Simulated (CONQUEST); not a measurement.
Input of a CONQUEST 1.3 run:

The input Conquest_input:

```
IO.Title ZnSe
IO.Coordinates coords.dat
IO.FractionalAtomicCoords T
IO.Iprint 2
IO.Iprint_init 1
General.NumberOfSpecies 2
General.PseudopotentialType hamann
AtomMove.TypeOfRun static
AtomMove.FullStress T
Grid.GridCutoff 120
DM.SolutionMethod diagon
Diag.MPMesh T
Diag.GammaCentred T
Diag.MPMeshX 7
Diag.MPMeshY 7
Diag.MPMeshZ 5
Diag.kT 0.00183747
minE.SCTolerance 1e-6
SC.MaxIters 100
IO.AtomChargeOutput T
%block ChemicalSpeciesLabel
1 78.960 Se
2 65.390 Zn
%endblock
```

Contents of coords.dat:

```
    7.5732633803     0.0000000000     0.0000000000
    0.0000000000     7.5732633803     0.0000000000
    0.0000000000     0.0000000000    10.7102117839
4
  0.4996155000   0.9984055000   0.7508235000 1 T T T
  0.9996155000   0.4984055000   0.2508235000 1 T T T
  0.4989445000   0.4997225000   0.4910765000 2 T T T
  0.9989445000   0.9997225000   0.9910765000 2 T T T
```

Potentials or basis: PseudoDojo NC PBE, SZ, grid cutoff 120 Ha.

Launch:

```bash
$ Conquest
```

**Question.** Estimate the pressure.

**Answer.** 11.9 GPa.

**Question.** What does it give for the largest force?

**Answer.** 0.406 eV/Å.

Forces on the atoms (eV/Å):
```
Se  -0.023  0.041 -0.401
Se  -0.023  0.041 -0.401
Zn   0.046 -0.025  0.403
Zn   0.046 -0.025  0.403
```

Caveat: the atomic basis is small; the basis of atomic orbitals isn't converged, which shifts pressures, moduli and gaps.

Cost: the PBE single point behind this needed 9.8 s of wall time on one thread of Intel Xeon 6975P-C (Granite Rapids). The host was shared, so the time is rough.
